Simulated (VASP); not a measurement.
The system is ScS.

```
Sc S
1.0
     0.00000    2.60879    2.60879
     2.60879    0.00000    2.60879
     2.60879    2.60879    0.00000
Sc S
1 1
Cartesian
  2.6088 2.6088 2.6088
  0.0000 0.0000 0.0000
```

The cell comes from a database or a generator and needn't be the stable form of this composition.

```yaml
Program: VASP 6.6.1
Task: relaxation of cell and atoms
Functional: PBE
Dispersion: D3(BJ)
Potentials_or_basis: VASP PAW PBE potentials, release 64 (Sc_sv, S)
Cutoff: 600 eV
k_mesh: 6 × 6 × 6
Occupations: gaussian, width 0.1 eV
Spin: no spin polarisation
```

At the start: pressure -3.8 GPa; volume 17.75 Å³/atom.

**Question.** How do energy, volume and symmetry change on relaxing?

**Answer.** Over 3 steps the energy falls by 8.0 meV/atom and the volume is 17.10 Å³/atom (-3.7 %); space group Fm-3m (No. 225, to 0.05 Å).

Step by step:
| step | energy change (eV) | largest force (eV/Å) | pressure (GPa) | volume (Å³) |
| --- | --- | --- | --- | --- |
| 1 | 0.0000 | 0.0000 | -3.80 | 35.51 |
| 2 | -0.0092 | 0.0000 | 2.78 | 33.39 |
| 3 | -0.0161 | 0.0000 | -0.02 | 34.20 |

Final structure:
```cif
data_structure
_symmetry_space_group_name_H-M 'P 1'
_symmetry_Int_Tables_number 1
_cell_length_a 3.6435
_cell_length_b 3.6435
_cell_length_c 3.6435
_cell_angle_alpha 60.000
_cell_angle_beta 60.000
_cell_angle_gamma 60.000
_cell_volume 34.20
loop_
_atom_site_label
_atom_site_type_symbol
_atom_site_fract_x
_atom_site_fract_y
_atom_site_fract_z
_atom_site_occupancy
Sc1 Sc 0.50000 0.50000 0.50000 1
S1 S 0.00000 0.00000 0.00000 1
```

Caveat: pairwise dispersion overbinds metals, which lowers pressure and volume.

The PBE+D3(BJ) cell relaxation behind this (2 atoms in its input) took 12 s (wall time) on one MPI rank of Intel Xeon 6975P-C (Granite Rapids). Command: `mpirun -np 1 vasp_std > vasp.out`. The host was shared with other jobs.
